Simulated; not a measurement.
**HfB: moving B off its site**

HfB, Fm-3m, a = 4.620 Å (as given, not relaxed at this level: 29.8 GPa). The structure is a COD entry; whether it is the stable form wasn't checked. The program: PBE, PAW, 420 eV, Γ-centred 18×18×18 mesh on 2 atoms, Gaussian smearing 0.15 eV; no spin polarisation.

```yaml
crystal:
  lattice:
    - [0.00000, 2.31000, 2.31000]
    - [2.31000, 0.00000, 2.31000]
    - [2.31000, 2.31000, 0.00000]
  atoms:
    - { symbol: Hf, position: [0.50000, 0.50000, 0.50000] }
    - { symbol: B, position: [0.00000, 0.00000, 0.00000] }
```

Atom 2 (B) moves by x along the unit vector (0.577, 0.577, 0.577), with its periodic images; all else is held. y is the free energy of the cell over the start, F the force along the path summed over the moved atoms. Symmetry makes y even in x.

```tsv
x (Å)	y (meV)	F (eV/Å)
-0.3000	?	?
-0.1500	128.8	1.72
0.0000	0.0	0.00
0.0375	8.0	-0.43
0.0750	32.1	-0.86
0.1125	72.4	-1.29
0.1875	201.8	-2.17
0.2250	291.8	-2.63
0.2625	398.7	-3.07
```

Task: Fit y = c2 x² + c4 x⁴ to the energies of the other rows, give the force constant, and predict energy and force of the missing row.

Result: Least squares on the rows shown. y = 5696.7 x² + 1300.8 x⁴. The force constant is 2 c2 = 11.4 eV/Å², for the cell as given, at 29.8 GPa (for all images moving together, not for a lone atom). With two atoms in a cubic cell this is the optical mode at Γ (in a metal it hangs on mesh and smearing): ω = 521.5 √(2 c2/μ) = 551 cm⁻¹ for μ = 10.19 u. The force −dy/dx at the missing row is 3.56 eV/Å (computed 3.50). At x = -0.3000 the fit asked for gives 523.2 meV. The run gave 522.0 meV, so the fit is 1.2 meV too high, a small miss on the scale of the series.

Spin–orbit coupling is left out, which can shift energies with elements as heavy as these.

Cost: 9 of the runs behind this (PBE single point; inputs of 2 atoms) took 5.1 to 43 s of wall time each (median 27 s), on one thread of Arm Neoverse V2. Launch command: `dft run input.yaml --threads 1 --pin off --max-ram 2560MiB --backend cpu --events-out ev --progress --plain --runs-dir out`. The hosts were shared, so the times are rough. The program was a development build.
